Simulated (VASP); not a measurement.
Write the native input for VASP 6.6.1 that does the following.

```yaml
Task: band structure
Functional: LDA
Potentials_or_basis: VASP PAW LDA potentials, release 64 (Pb_d, Ru_pv, O)
Cutoff: 520 eV
k_mesh: 5 × 5 × 5
Occupations: fermi-dirac, width 0.05 eV
Spin: no spin polarisation
Further_INCAR_settings: ALGO = Normal; EDIFF = 1e-06; NBANDS = 31
```

Crystal: RuPbO3.

```xyz
5
Lattice="4.0001 0.0000 0.0000 0.0000 4.0001 0.0000 0.0000 0.0000 4.0001" Properties=species:S:1:pos:R:3 pbc="T T T"
Pb    2.0001    2.0001    2.0001
Ru    0.0000    0.0000    0.0000
O     2.0001    0.0000    0.0000
O     0.0000    2.0001    0.0000
O     0.0000    0.0000    2.0001
```

The cell comes from a database or a generator and needn't be the stable form of this composition.

One way to write it, as run:

POSCAR

```
RuPbO3
1.0
    4.0001430000      0.0000000000      0.0000000000
    0.0000000000      4.0001430000      0.0000000000
    0.0000000000      0.0000000000      4.0001430000
Pb Ru O
1 1 3
Direct
    0.5000000000      0.5000000000      0.5000000000
    0.0000000000      0.0000000000      0.0000000000
    0.5000000000      0.0000000000      0.0000000000
    0.0000000000      0.5000000000      0.0000000000
    0.0000000000      0.0000000000      0.5000000000
```

INCAR.step1

```
SYSTEM = RuPbO3
ALGO = Normal
EDIFF = 1E-6
ENCUT = 520
ISIF = 2
ISMEAR = -1
LASPH = .True.
LCHARG = .True.
LMAXMIX = 4
LREAL = .False.
LWAVE = .False.
NBANDS = 31
NELM = 80
PREC = Accurate
SIGMA = 0.05
```

KPOINTS.step1

```
k-points
0
Gamma
  5 5 5
  0 0 0
```

INCAR.step2

```
SYSTEM = RuPbO3
ALGO = Normal
EDIFF = 1E-6
ENCUT = 520
ICHARG = 11
ISIF = 2
ISMEAR = 0
LASPH = .True.
LCHARG = .False.
LMAXMIX = 4
LREAL = .False.
LWAVE = .False.
NBANDS = 31
NELM = 80
PREC = Accurate
SIGMA = 0.05
```

KPOINTS.step2

```
path GXMGRX,MR
15
line-mode
reciprocal
 0.0000000000  0.0000000000  0.0000000000  G
 0.0000000000  0.5000000000  0.0000000000  X

 0.0000000000  0.5000000000  0.0000000000  X
 0.5000000000  0.5000000000  0.0000000000  M

 0.5000000000  0.5000000000  0.0000000000  M
 0.0000000000  0.0000000000  0.0000000000  G

 0.0000000000  0.0000000000  0.0000000000  G
 0.5000000000  0.5000000000  0.5000000000  R

 0.5000000000  0.5000000000  0.5000000000  R
 0.0000000000  0.5000000000  0.0000000000  X

 0.5000000000  0.5000000000  0.0000000000  M
 0.5000000000  0.5000000000  0.5000000000  R
```

Potentials or basis: VASP PAW LDA potentials, release 64 (Pb_d, Ru_pv, O).

Command:

```console
$ cat potpaw_LDA.64/Pb_d/POTCAR potpaw_LDA.64/Ru_pv/POTCAR potpaw_LDA.64/O/POTCAR > POTCAR
$ cp INCAR.step1 INCAR
$ cp KPOINTS.step1 KPOINTS
$ mpirun -np 1 vasp_std > vasp.out
$ cp INCAR.step2 INCAR
$ cp KPOINTS.step2 KPOINTS
$ mpirun -np 1 vasp_std > vasp.out
```

It gave:

```yaml
Band_gap_along_the_path: none (metal or under the smearing width)
```

Caveat: the log is that of the step along the path at fixed density, whose energy, stress, charges and moments have no meaning; spin-orbit coupling is left out, which moves the levels of the heavy elements.

It took 110 s on 1 thread of Intel(R) Xeon(R) Platinum 8375C CPU @ 2.90GHz (Ice Lake), on a shared host, peak memory 0.26 GiB.
